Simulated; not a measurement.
# LuPO4, a database entry at a rescaled volume

```
CELL_PARAMETERS angstrom
-3.42871 3.42871 3.00965
3.42871 -3.42871 3.00965
3.42871 3.42871 -3.00965
ATOMIC_POSITIONS crystal
Lu 0.87500 0.12500 0.75000
Lu 0.12500 0.87500 0.25000
P 0.62500 0.37500 0.25000
P 0.37500 0.62500 0.75000
O 0.64780 0.21930 0.42850
O 0.21930 0.29080 0.57150
O 0.29080 0.21930 0.07150
O 0.21930 0.64780 0.92850
O 0.35220 0.78070 0.57150
O 0.78070 0.35220 0.07150
O 0.70920 0.78070 0.92850
O 0.78070 0.70920 0.42850
```

Method: PBE, no spin polarisation; PAW, plane waves to 420 eV, 6×6×6 Γ-centred mesh, fermi-dirac occupations (width 0.0821 eV), atoms fixed.

Problem. How is the charge shared?

Solution. Bader charges in e: Lu +2.27, P +3.78, O -1.51. In the mean P gives up most and O takes most.

Problem. Which orbitals make up the band edges?

Solution. Within 0.7 eV of the edges, the states project mainly on O p (93 %) below the gap and on Lu d (66 %) above it.

Problem. Is the cell too large or too small?

Solution. The pressure is 1.4 GPa (compression positive), so with the atoms held at these fractions the cell would first expand; the forces are large, so a full relaxation may end otherwise. The principal stresses 0.9, 0.9, 2.3 GPa differ, so its shape would change too.

Problem. Is there a gap, and of what kind?

Solution. The gap is 5.90 eV, direct at the points sampled.

Origin: a database entry at a rescaled volume.

Time and hardware: the run behind this (12 atoms in its input) took 1.7 min on one thread (processor not recorded). The program was a development build.
